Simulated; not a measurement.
# C, C2 sheet, C4 slab and more: relaxing cell and atoms, single point and relaxing the atoms

Aim: for C, C2 sheet, C4 slab and more, 6 runs in a chain (relaxing cell and atoms, single point and relaxing the atoms).

Program: an electronic-structure code. Level of theory: DFT LDA, scalar-relativistic, plane waves, PAW. These are calculated values, not measurements.

**Experimental background.**

The room-temperature lattice constants, quoted from earlier experiment, are a = 2.462 Å and c = 6.707 Å [6]. X-ray diffraction on SP-1 graphite powder gives a layer spacing of 3.36 Å [8], within 0.01 Å of half that c. A static calculation should be compared with a shorter c: cooling to low temperature removes roughly 0.04 Å, and zero-point motion accounts for a further small expansion. The in-plane constant hardly changes on cooling.

The interlayer energy scatters widely, partly because its definition varies. Thermal desorption of polyaromatic hydrocarbons gives a binding energy of 52 ± 5 meV per carbon atom, which the source identifies with the interlayer cohesive energy; it derives a cleavage energy of 61 ± 5 meV/atom from this [7]. Earlier results quoted there are 43 ± 5 meV/atom from heats of wetting and 35 meV/atom from the radial deformation of multi-wall nanotubes [7]. All these routes are indirect.

Force microscopy at 22 °C in ambient air gives average cohesion energies of 0.328 ± 0.028 J/m² for normal separation and 0.361 ± 0.014 J/m² for shear; the source suggests that friction may slightly raise the shear value [4]. Earlier measurements on micrometre-sized square mesas, quoted there, gave 0.35 and 0.37 ± 0.01 J/m², while one on much smaller circular mesas was about a third lower [4]. Energies of 0.33 to 0.37 J/m² correspond to roughly 54 to 61 meV per surface atom. They belong beside a calculated cleavage energy, not the slightly smaller cost of removing one layer.

Inelastic x-ray scattering on a single crystallite of a natural flake, with a total resolution of 3 meV, places the E2g LO mode at 196.0 meV and the B2g out-of-plane optical mode at 107.6 meV, both near Γ [3]. The out-of-phase layer mode ZO′ lies at 13.6 and 23.3 meV at 0.16 and 0.4 of the way from Γ to M [3]. Extrapolation to Γ falls about 3 meV below the 15.7 meV quoted from neutron scattering, which the source regards as agreement [3]. The two finite-wavevector points make the more direct test of a calculated dispersion.

For the electronic structure, valence-band photoemission from HOPG shows features near 3.0 eV (2p-π), 6.0 eV (2p-σ+π), 8.0 eV (2p-σ) and 10.0 eV (2s-σ) [9]. These suit comparison with a cross-section-weighted density of states, not with band energies at a single k-point. The C 1s binding energy is 284.4 ± 0.05 eV [2]. Room-temperature absorption at the carbon K edge of HOPG has π* and σ* resonances around 285 and 292 eV [5]; the core hole pulls spectral weight to lower energy than in the ground-state density of empty states.

Ellipsometry on HOPG at 23 K and 543.5 nm gives n = 2.645 ± 0.030 and k = 0.964 ± 0.037 [1]. The source lists literature values from 2.15 to 2.73 for n and from 0.57 to 1.94 for k, so k in particular is poorly settled. These are effective isotropic constants, so neither should be equated with a calculated in-plane component.

Sources

[1] "Ellipsometry with polarisation analysis at cryogenic temperatures inside a vacuum chamber" (2013, arXiv:1307.5879)
[2] "Highly Boron-Doped Graphite and Diamond Synthesized From Adamantane and Ortho-Carborane under High Pressure" (2021, arXiv:2108.04709)
[3] "The phonon dispersion of graphite by inelastic x-ray scattering" (2007, arXiv:0705.2418)
[4] "Direct measurements of interfacial adhesion in 2D materials and van der Waals heterostructures in ambient air" (2020, doi:10.1038/s41467-020-19411-7)
[5] "Defect-induced magnetism in graphite through neutron irradiation" (2014, arXiv:1410.1308)
[6] "Defect topology and annihilation by cooperative cascading movement of atoms in highly neutron irradiated graphite" (2020, arXiv:2002.05975)
[7] "The interlayer cohesive energy of graphite from thermal desorption of polyaromatic hydrocarbons" (2003, arXiv:cond-mat/0308451)
[8] "Reversible Fluorination of Graphene: towards a Two-Dimensional Wide Bandgap Semiconductor" (2010, arXiv:1005.0113)
[9] "Chemical Modification of Graphene Oxide by Nitrogenation: An X-ray Absorption and Emission Spectroscopy Study" (2017, doi:10.1038/srep42235)

Compared below:

From “The phonon dispersion of graphite by inelastic x-ray scattering”, 2007, arxiv:0705.2418, for a bulk crystal of C: lattice constant a 2.464 Å; lattice constant c 6.711 Å.

The runs below are set against these values where they give the same quantity.

### 1 Starting point

It takes space group P6_3/mmc (No. 194, hexagonal). Conventional cell: a = 2.460 Å, b = 2.460 Å, c = 6.700 Å, α = 90.00°, β = 90.00°, γ = 120.00°. Around C (site symmetry -6m2) lie 3 C at 1.42 Å.

As a file:

```xyz
4
Lattice="2.4600 0.0000 0.0000 -1.2300 2.1304 0.0000 0.0000 0.0000 6.7000" Properties=species:S:1:pos:R:3 pbc="T T T"
C     0.0000    0.0000    0.0000
C     0.0000    1.4203    0.0000
C     0.0000    0.0000   -3.3500
C     1.2300    0.7101   -3.3500
```

### 2 Relaxing cell and atoms: C, no spin

Contents of input.yaml:

```yaml
crystal:
  lattice:
    - [2.46, 0.0, 0.0]
    - [-1.23, 2.1304224933, 0.0]
    - [0.0, 0.0, 6.7]
  atoms:
    - { symbol: C, position: [0.0, 0.0, 0.0] }
    - { symbol: C, position: [0.3333333333, 0.6666666667, 0.0] }
    - { symbol: C, position: [0.0, 0.0, -0.5] }
    - { symbol: C, position: [0.6666666667, 0.3333333333, -0.5] }
scf:
  occupations: { method: gaussian, width: 0.05 }
output:
  forces: true
  stress: true
  write_density: true
  write_potential: true
  elf: true
  volumetric_format: npy
hamiltonian:
  xc: lda
kpoints:
  mp_grid: { grid: [12, 12, 4] }
relax:
  f_tol: 0.003
  max_steps: 60
  cell: { stress_tol: 0.02 }
```

The run is started by

```
dft run input.yaml --threads 8 --pin off --max-ram 14336MiB --backend cpu --events-out ev --progress --plain --runs-dir out
```

What it wrote:

```text
Warning: RAYON_NUM_THREADS=8 ignored (pool sized by the plan → 8); use --threads N
Engine: dft, x86_64-unknown-linux-gnu
Pseudopotentials: kind: paw
Pseudopotential: C, paw, valence charge 4, recommended cutoff 420 eV (normal), C.paw
Functional definition: SPW92
  exchange = slater_x
  correlation = pw_c
Crystal: 4 atoms, lattice volume = 35.114 Å³
Basis set: ecut = 420 eV, 665 PW (Γ)
Bands: 12, of which v1, the nominal top of the filled ones, is band 8 counted from 1 (7 counted from 0)
Symmetry: 24 space group operations
Space group: P63/mmc (ITA 194), of the structure as read, at distance tolerance 3.3e-5 Å
k-points: 57 of 576
Non-local potential: C, projectors of the file, l = 0: 2, l = 1: 2, l = 2: 1
PAW form: soft (Blöchl's): semilocal exchange-correlation on the pseudo side does not see the compensation charge
PAW frozen core: C, regenerated for the run's functional, and the local potential with it (the file was generated under x = pbe(κ = 0.804, μ = 0.2195149727645171), c = pbe(β = 0.06672455060314922))
PAW one-centre angular grid: C, 110 points (default); XC on 64 Gauss nodes
Initial density: superposition of atomic densities (neutral atoms: chi_scale 0, normalization atom), corrected by the library's trained network
Initial wavefunctions: pseudopotential atomic-orbital guess
Functional: x = slater, c = lda
SCF iter   1: F=—  HF=-971.916997 eV  |F-HF|=—  |Δ(HF+E_count)|=         —  Δρ=5.99e-3  dr2=4.35e-3  ethr=1.77e-3  ⟨swp⟩=5.3  Hψ=3671  notcnv=0
preconditioner: auto → none  [metal: Δε(μ)=0.006 eV  Ē_g=15.586 eV  σ=0.050 eV  W_gap=0.07  n_scr=4 (ndim 8)  ℏωp=25.1 eV  f_vac=0.002  D(μ)=0.74/eV (n_scr^D=4)  sad-step TF]
SCF iter   2: F=—  HF=-971.916616 eV  |F-HF|=—  |Δ(HF+E_count)|=   3.82e-4  Δρ=3.37e-3  dr2=1.62e-3  ethr=2.72e-5  ⟨swp⟩=1.4  Hψ=1232  notcnv=0
SCF iter   3: F=—  HF=-971.916338 eV  |F-HF|=—  |Δ(HF+E_count)|=   2.78e-4  Δρ=1.86e-4  dr2=6.35e-6  ethr=1.01e-5  ⟨swp⟩=1.0  Hψ=684  notcnv=0
SCF iter   4: F=—  HF=-971.916343 eV  |F-HF|=—  |Δ(HF+E_count)|=   5.12e-6  Δρ=4.59e-5  dr2=3.20e-7  ethr=3.97e-8  ⟨swp⟩=2.2  Hψ=1081  notcnv=0
iter 5 did not close the SCF: its close was put off for the readings that it lacked (scf_convergence_deferred on its scf_iter line)
SCF iter   5: F=-971.916344 eV  HF=-971.916344 eV  |F-HF|=3.69e-8  |Δ(HF+E_count)|=   2.42e-7  Δρ=1.28e-5  dr2=4.82e-8  ethr=2.00e-9  ⟨swp⟩=2.1  Hψ=1137  notcnv=0
SCF iter   6: F=-971.916344 eV  HF=-971.916344 eV  |F-HF|=4.91e-10  |Δ(HF+E_count)|=   1.14e-8  Δρ=1.84e-6  dr2=7.53e-10  ethr=3.01e-10  ⟨swp⟩=5.8  Hψ=4041  notcnv=0
SCF 1 converged in 6 iterations: F = -971.916344 eV  dr2 = 7.53e-10
relax step   1: F+E_penalty+E_count = -971.91634353 eV  Δ(F+E_penalty+E_count) = +0.000e0 eV  max|allowed force component| = 3.146e-16 eV/Å  Δτ_max = 0.0000 Å  P = -5.218 GPa  Ω = 35.114 Å³  (6 SCF iters, dr2 threshold 1.00e-7 eV, accepted)
[... from here on, the SCF cycles and remarks between the steps are left out ...]
relax step   2: F+E_penalty+E_count = -971.92787064 eV  Δ(F+E_penalty+E_count) = -1.153e-2 eV  max|allowed force component| = 3.978e-16 eV/Å  Δτ_max = 0.0000 Å  P = -1.617 GPa  Ω = 34.640 Å³  energy of the carried Pulay correction = +2.115e-3 eV  (6 SCF iters, dr2 threshold 4.00e-7 eV, accepted)
relax step   3: F+E_penalty+E_count = -971.92956738 eV  Δ(F+E_penalty+E_count) = -1.697e-3 eV  max|allowed force component| = 7.031e-16 eV/Å  Δτ_max = 0.0000 Å  P = +0.035 GPa  Ω = 34.471 Å³  energy of the carried Pulay correction = +2.850e-3 eV  (6 SCF iters, dr2 threshold 4.00e-7 eV, accepted)
relax step   4: F+E_penalty+E_count = -971.92952751 eV  Δ(F+E_penalty+E_count) = +3.987e-5 eV  max|allowed force component| = 4.441e-16 eV/Å  Δτ_max = 0.0000 Å  P = -0.000 GPa  Ω = 34.480 Å³  energy of the carried Pulay correction = +2.809e-3 eV  (7 SCF iters, accepted)
relax step   5: F+E_penalty+E_count = -971.92680193 eV  Δ(F+E_penalty+E_count) = +2.726e-3 eV  max|allowed force component| = 4.533e-16 eV/Å  Δτ_max = 0.0000 Å  P = -0.107 GPa  Ω = 34.480 Å³  stress off target by 1.11e-1 GPa  SCF on the basis re-selected at this cell (its energy is not comparable with the rows above)  (9 SCF iters)
relax step   6: F+E_penalty+E_count = -971.92729208 eV  Δ(F+E_penalty+E_count) = -4.902e-4 eV  max|allowed force component| = 8.697e-16 eV/Å  Δτ_max = 0.0000 Å  P = -0.009 GPa  Ω = 34.390 Å³  energy of the carried Pulay correction = +4.555e-4 eV  (6 SCF iters, accepted)
relax step   7: F+E_penalty+E_count = -971.92680411 eV  Δ(F+E_penalty+E_count) = +4.880e-4 eV  max|allowed force component| = 6.569e-16 eV/Å  Δτ_max = 0.0000 Å  P = -0.019 GPa  Ω = 34.390 Å³  stress off target by 4.03e-2 GPa  SCF on the basis re-selected at this cell (its energy is not comparable with the rows above)  (8 SCF iters)
relax step   8: F+E_penalty+E_count = -971.92696833 eV  Δ(F+E_penalty+E_count) = -1.642e-4 eV  max|allowed force component| = 6.199e-16 eV/Å  Δτ_max = 0.0000 Å  P = -0.004 GPa  Ω = 34.359 Å³  energy of the carried Pulay correction = +1.598e-4 eV  (8 SCF iters, accepted)
relax step   9: F+E_penalty+E_count = -971.92682076 eV  Δ(F+E_penalty+E_count) = +1.476e-4 eV  max|allowed force component| = 6.014e-16 eV/Å  Δτ_max = 0.0000 Å  P = -0.006 GPa  Ω = 34.359 Å³  stress off target by 1.49e-2 GPa  SCF on the basis re-selected at this cell (its energy is not comparable with the rows above)  (8 SCF iters)
basis re-selected at this cell: Δ(F+E_penalty+E_count) = +1.476e-4 eV, ΔP = -0.002 GPa vs the last step (what re-selecting the basis moved, of the pressure what is left beyond the Pulay correction that the steps carried, after the strain that the cell walked since its last selection, with what the two solves' SCF thresholds leave and, on support functions, any second-order correction that the steps lacked; it is no measure of the basis error at this ecutwfc). This SCF's stress stands 1.49e-2 GPa from its target on what of the cell is left free (relax.cell.stress_tol is 2.00e-2 GPa) and its largest allowed force component is 6.01e-16 eV/Å (relax.f_tol is 3.00e-3 eV/Å): within both
SCF converged after 8 iterations
Free energy (F): -971.926821 eV
Harris-Foulkes:  -971.926821 eV  (|F-HF|=4.55e-13)
Internal energy: -971.925901 eV  (E = F + TS)
E sigma→0 (E₀):  -971.926361 eV
Entropy (-TS):   -0.000919 eV (-0.230 meV/atom)
Fermi energy:    6.984373 eV
--- Per-component energies (eV) ---
  E_band       = -34.067328
  E_kinetic    = 366.146743
  E_local      = -609.364332  (includes V_loc(G=0)·N_el)
  E_nonlocal   = 114.291077
  E_hartree    = 181.503835
  E_xc         = -190.718437
  E_vxc        = -237.143480  (∫ρ·V_xc dr)
  E_paw        = -367.849192  (= ΣΔE_a)
  E_vpaw       = -31.005043  (= ΣTr[D̂ρ^β])
  E_aug_tail   = 0.000037  (compensation charges beyond the density's cutoff)
  E_ewald      = -466.186963
  E_core_change = 0.251330  (= ΣΔE_core)
  E_smearing   = -0.000919  (= −TS)
  E_closure    = 0.000000  (closes the sum)
  Σ components = -971.926821   (vs F -971.926821, Δ=0.00e0)
--- Forces (eV/Å), atoms counted from 1 ---
  atom   1  C      0.00000000    -0.00000000    -0.00000000
  atom   2  C      0.00000000     0.00000000     0.00000000
  atom   3  C      0.00000000     0.00000000     0.00000000
  atom   4  C      0.00000000    -0.00000000    -0.00000000
  max |Σ_I F_I| component: 3.70e-17 eV/Å
--- Stress (GPa, compression-positive) ---
       -0.001034      -0.000000      -0.000000
       -0.000000      -0.001034       0.000000
       -0.000000       0.000000      -0.014922
  P = ⅓ Tr σ = -0.0057 GPa (-0.057 kbar)
--- Band table (eV; the first three rows and the last of 57) ---
  k-point 0: bands = ["-12.6404", "-12.2955", "-1.7968", "0.3562", "4.0086", "4.0086", "4.0282", "4.0282", "10.9064", "15.4578", "15.4578", "15.5150"]
  k-point 1: bands = ["-12.5931", "-12.3495", "-1.5295", "-0.0256", "4.0117", "4.0117", "4.0255", "4.0255", "11.6872", "15.4660", "15.4660", "15.5052"]
  k-point 2: bands = ["-12.4746", "-12.4746", "-0.8321", "-0.8321", "4.0193", "4.0193", "4.0193", "4.0193", "13.6488", "13.6488", "15.4866", "15.4866"]
  k-point 56: bands = ["-5.4318", "-5.4318", "-5.4241", "-5.4241", "-3.7458", "-3.7458", "6.9824", "6.9824", "7.0056", "7.0056", "16.8614", "16.8614"]
--- Relaxed structure (6 steps of the walk, 6 accepted, 3 SCFs on fresh bases) ---
  F+E_penalty+E_count = -971.92682076 eV   max|allowed force component| = 6.014e-16 eV/Å   (the final SCF, on the basis selected at the relaxed cell)
  cell:  # Å, volume = 34.3588 Å³
    - [2.445022827615775, -3.761753997656174e-33, 1.543283691346123e-33]
    - [-1.2225114138078874, 2.117451881548121, -1.9828657074420293e-33]
    - [4.2032523300986214e-33, -3.809197424151875e-33, 6.636531609078658]
  atoms:
    - { symbol: C, position: [-2.1820866983601565e-32, -3.278554349475167e-32, -1.6552831893370166e-35] }
    - { symbol: C, position: [0.33333333333333337, 0.6666666666666669, 6.971090876518204e-36] }
    - { symbol: C, position: [3.2935435688489323e-32, 3.66426662588401e-32, -0.5000000000000001] }
    - { symbol: C, position: [0.6666666666666667, 0.33333333333333337, -0.5000000000000001] }
```

Wall time 23 s (8 threads of AMD EPYC (Zen 3), shared host); peak memory 0.36 GiB.

Step by step:

```
step  E - E(step 1) (eV/cell)  largest force component (eV/Å)  pressure (GPa)  volume (Å³)
   1                   0.0000                          0.0000           -5.22        35.11
   2                  -0.0115                          0.0000           -1.62        34.64
   3                  -0.0132                          0.0000            0.03        34.47
   4                  -0.0132                          0.0000            0.00        34.48
   5                  -0.0105                          0.0000           -0.11        34.48
   6                  -0.0109                          0.0000           -0.01        34.39
   7                  -0.0105                          0.0000           -0.02        34.39
   8                  -0.0106                          0.0000            0.00        34.36
   9                  -0.0105                          0.0000           -0.01        34.36
```

Step 1 is the start. Steps 5, 7, 9 each repeat the geometry before them on a plane-wave basis chosen anew, so the energy can jump there without any move.

|  | before | after | change |
| --- | --- | --- | --- |
| a (Å) | 2.460 | 2.445 | -0.6 % |
| b (Å) | 2.460 | 2.445 | -0.6 % |
| c (Å) | 6.700 | 6.637 | -0.9 % |
| volume (Å³/atom) | 8.78 | 8.59 | -2.1 % |
| shortest distance (Å) | 1.420 | 1.412 | -0.6 % |
| space group (0.01 Å) | P6_3/mmc | P6_3/mmc | same |

Forces and stress were held to the start's 24 operations: a distortion of lower symmetry was not tested.

Density in a lattice plane of the grid's cell (edges 2.45 and 6.64 Å, at 0.000 of the third edge), which holds C.

Ten even steps from ' ' (0.03 e/Å³) to '@' (1.96 e/Å³):
```
####++------++##
----::......::--
..              
                
                
                
..              
----::......::--
####++------++##
@@@@##++==++##@@
####++------++##
----::......::--
..              
                
                
                
..              
----::......::--
####++------++##
@@@@##++==++##@@
```
Columns run along the first of these edges and rows up along the second, over one cell in 8 and 20 even steps from the bottom left corner. Atoms in the plane (fractional): C at (1.00, 1.00), C at (0.00, 0.50).

ELF in the same plane.

Values, 12 rows by 6 columns:
```
0.53 0.69 0.67 0.49 0.67 0.69
0.43 0.38 0.26 0.20 0.26 0.38
0.04 0.03 0.02 0.02 0.02 0.03
0.43 0.38 0.26 0.20 0.26 0.38
0.53 0.69 0.67 0.49 0.67 0.69
0.01 0.56 0.79 0.56 0.79 0.57
0.53 0.69 0.67 0.49 0.67 0.69
0.43 0.38 0.26 0.20 0.26 0.38
0.04 0.03 0.02 0.02 0.02 0.03
0.43 0.38 0.26 0.20 0.26 0.38
0.53 0.69 0.67 0.49 0.67 0.69
0.01 0.57 0.79 0.56 0.79 0.56
```
Columns run along the first of these edges and rows up along the second, over one cell in 6 and 12 even steps from the bottom left corner. Atoms in the plane (fractional): C at (1.00, 1.00), C at (0.00, 0.50).

Both are smooth fields of the valence electrons: close to the nuclei they are not physical.

Outside the cores ELF peaks at 0.94 on the C–C line, 0.7 Å from C.

### 3 Single point: C2 sheet

Contents of input.yaml:

```yaml
crystal:
  lattice:
    - [2.46, 0.0, 0.0]
    - [-1.23, 2.1304224933, 0.0]
    - [0.0, 0.0, 18.0]
  atoms:
    - { symbol: C, position: [0.0, 0.0, 0.5] }
    - { symbol: C, position: [0.3333333333, 0.6666666667, 0.5] }
scf:
  occupations: { method: gaussian, width: 0.05 }
output:
  forces: true
hamiltonian:
  xc: lda
kpoints:
  mp_grid: { grid: [12, 12, 1] }
```

The run is started by

```
dft run input.yaml --threads 8 --pin off --max-ram 14336MiB --backend cpu --events-out ev --progress --plain --runs-dir out
```

What it wrote, cut to the lines that bear on the results:

```text
[...]
SCF converged after 6 iterations
Free energy (F): -485.906629 eV
[...]
E sigma→0 (E₀):  -485.906237 eV
Entropy (-TS):   -0.000784 eV (-0.392 meV/atom)
Fermi energy:    -2.418029 eV
[...]
--- Forces (eV/Å), atoms counted from 1 ---
  atom   1  C      0.00000000    -0.00000000    -0.00000000
  atom   2  C      0.00000000     0.00000000     0.00000000
[...]
```

Run time: 3.3 s. Hardware: 8 threads of AMD EPYC (Zen 3), shared host; peak memory 0.32 GiB.

### 4 Relaxing the atoms: C4 slab

Contents of input.yaml:

```yaml
crystal:
  lattice:
    - [2.46, 0.0, 0.0]
    - [-1.23, 2.1304224933, 0.0]
    - [0.0, 0.0, 21.35]
  atoms:
    - { symbol: C, position: [0.0, 0.0, 0.5784543326] }
    - { symbol: C, position: [0.3333333333, 0.6666666667, 0.5784543326] }
    - { symbol: C, position: [0.0, 0.0, 0.4215456674] }
    - { symbol: C, position: [0.6666666667, 0.3333333333, 0.4215456674] }
scf:
  occupations: { method: gaussian, width: 0.05 }
output:
  forces: true
hamiltonian:
  xc: lda
kpoints:
  mp_grid: { grid: [12, 12, 1] }
relax:
  f_tol: 0.003
  max_steps: 40
```

The run is started by

```
dft run input.yaml --threads 8 --pin off --max-ram 14336MiB --backend cpu --events-out ev --progress --plain --runs-dir out
```

What it wrote, cut to the lines that bear on the results:

```text
Warning: RAYON_NUM_THREADS=8 ignored (pool sized by the plan → 8); use --threads N
[...]
Pseudopotentials: kind: paw
Pseudopotential: C, paw, valence charge 4, recommended cutoff 420 eV (normal), C.paw
Functional definition: SPW92
[...]
Crystal: 4 atoms, lattice volume = 111.892 Å³
Basis set: ecut = 420 eV, 2117 PW (Γ)
Bands: 12, of which v1, the nominal top of the filled ones, is band 8 counted from 1 (7 counted from 0)
Symmetry: 12 space group operations
Space group: P-3m1 (ITA 164), of the structure as read, at distance tolerance 4.8e-5 Å
k-points: 19 of 144
[...]
SCF iter   1: F=—  HF=-971.866974 eV  |F-HF|=—  |Δ(HF+E_count)|=         —  Δρ=3.61e-3  dr2=8.12e-3  ethr=1.77e-3  ⟨swp⟩=6.8  Hψ=1627  notcnv=0
[...]
SCF converged after 6 iterations
Free energy (F): -971.868337 eV
[...]
E sigma→0 (E₀):  -971.867945 eV
Entropy (-TS):   -0.000784 eV (-0.196 meV/atom)
Fermi energy:    -1.008822 eV
[...]
--- Forces (eV/Å), atoms counted from 1 ---
  atom   1  C      0.00000000    -0.00000000    -0.00184531
  atom   2  C     -0.00000000     0.00000000     0.00234820
  atom   3  C     -0.00000000     0.00000000     0.00184531
  atom   4  C      0.00000000    -0.00000000    -0.00234820
[...]
--- Relaxed structure (4 steps of the walk, 3 accepted, 0 SCFs on fresh bases) ---
  F+E_penalty+E_count = -971.86833687 eV   max|allowed force component| = 2.348e-3 eV/Å
  atoms:
    - { symbol: C, position: [-7.949593030439581e-19, 7.966615865280304e-34, 0.5772167814643255] }
    - { symbol: C, position: [0.3333333333333333, 0.6666666666666667, 0.57725488653158] }
    - { symbol: C, position: [7.94959303043958e-19, -9.134299514564888e-34, 0.4227832185356744] }
    - { symbol: C, position: [0.6666666666666667, 0.3333333333333333, 0.42274511346842003] }
```

Run time: 11 s. Hardware: 8 threads of AMD EPYC (Zen 3), shared host; peak memory 0.39 GiB.

Step by step:

```csv
step,E - E(step 1) (eV/cell),largest force component (eV/Å)
1,0.0000,0.0217
2,0.0010,0.0176
3,-0.0004,0.0053
4,-0.0004,0.0023
```

Step 1 is the start. Step 2 was tried and not accepted.

[end of part 1 of 2]
